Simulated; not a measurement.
# MgNi₃C (Pm-3m)

Method: DFT PBEsol, scalar-relativistic, plane waves, PAW.

Plane waves to 420 eV, a k mesh through Γ of 10×10×10 on the computed 5-atom cell and Gaussian smearing (0.10 eV); no spin polarisation.

The structure is relaxed at this level of theory with its symmetry kept. Whether it is the stable form of this composition wasn't checked.

```
Mg Ni C
1.0
     3.77220    0.00000    0.00000
     0.00000    3.77220    0.00000
     0.00000    0.00000    3.77220
Mg Ni C
1 3 1
Cartesian
  0.0000 0.0000 0.0000
  0.0000 1.8861 1.8861
  1.8861 0.0000 1.8861
  1.8861 1.8861 0.0000
  1.8861 1.8861 1.8861
```

```json
{
 "Space group": "Pm-3m (No. 221)",
 "Volume per atom": "72.4 bohr³",
 "Formation energy from the elements' standard states (uncorrected)": "-0.165 eV/atom",
 "Kohn–Sham band gap": "none (metal)",
 "Density of states at the Fermi level": "3.77 states/eV per cell",
 "Löwdin character within 0.5 eV of the Fermi level": "Ni 3d 70 %, C 2p 16 %, Ni 4s 7 %, unprojected 6 %",
 "Bulk modulus": "192 GPa",
 "Its pressure derivative": "4.4"
}
```

A ferromagnetic start lost its moments in a first run, so spin was left out; other magnetic orders weren't tried.

Cost: 6 runs of about 2.2 core-minutes in all, on Arm Neoverse V2 (shared hosts).